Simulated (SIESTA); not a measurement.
Ti4Ag3 in SIESTA: convergence with EnergyShift

Ti4Ag3, a slab with vacuum:

```xyz
7
Lattice="2.9020 0.0000 0.0000 0.0000 2.9020 0.0000 0.0000 0.0000 27.2310" Properties=species:S:1:pos:R:3 pbc="T T T"
Ti    1.4510    1.4510    7.5000
Ag    0.0000    0.0000    9.5385
Ti    1.4510    1.4510   11.5770
Ag    0.0000    0.0000   13.6155
Ti    1.4510    1.4510   15.6540
Ag    0.0000    0.0000   17.6925
Ti    1.4510    1.4510   19.7310
```

* Program: SIESTA 5.4.2
* Task: single point
* Functional: PBE
* Potentials or basis: PseudoDojo 0.4 standard (PBE files)
* Basis: DZP (energy shift 0.05 Ry; two zetas on semicore shells)
* Grid cutoff: 800 Ry
* Energy shift: 0.05 Ry
* k mesh: 5 × 5 × 1
* Occupations: fermi-dirac, width 0.05 eV
* Spin: no spin polarisation

These are the settings of the first run; the series varies EnergyShift, with any setting tied to it.

Hardware: 1 thread of Arm Neoverse V2, on a shared host.

| EnergyShift | energy less the tightest run, at zero smearing (meV/atom) | largest force (eV/Å) | SCF cycles | CPU time (s) | peak memory (GiB) |
| --- | --- | --- | --- | --- | --- |
| 0.05 | 2847.15 | 1.502 | 27 | 62 | 0.39 |
| 0.03 | 822.88 | 0.211 | 55 | 140 | 0.43 |
| 0.02 | 0.00 | 0.124 | 36 | 120 | 0.48 |

Not settled before the last step: the energy (to 1 meV/atom), the largest force (to 0.005 eV/Å). The tightest run that finished is the yardstick and may itself not be fully converged.

Caveat, for the tightest run too: the k mesh is coarse (spacing up to 0.43 Å⁻¹), so the values aren't converged.
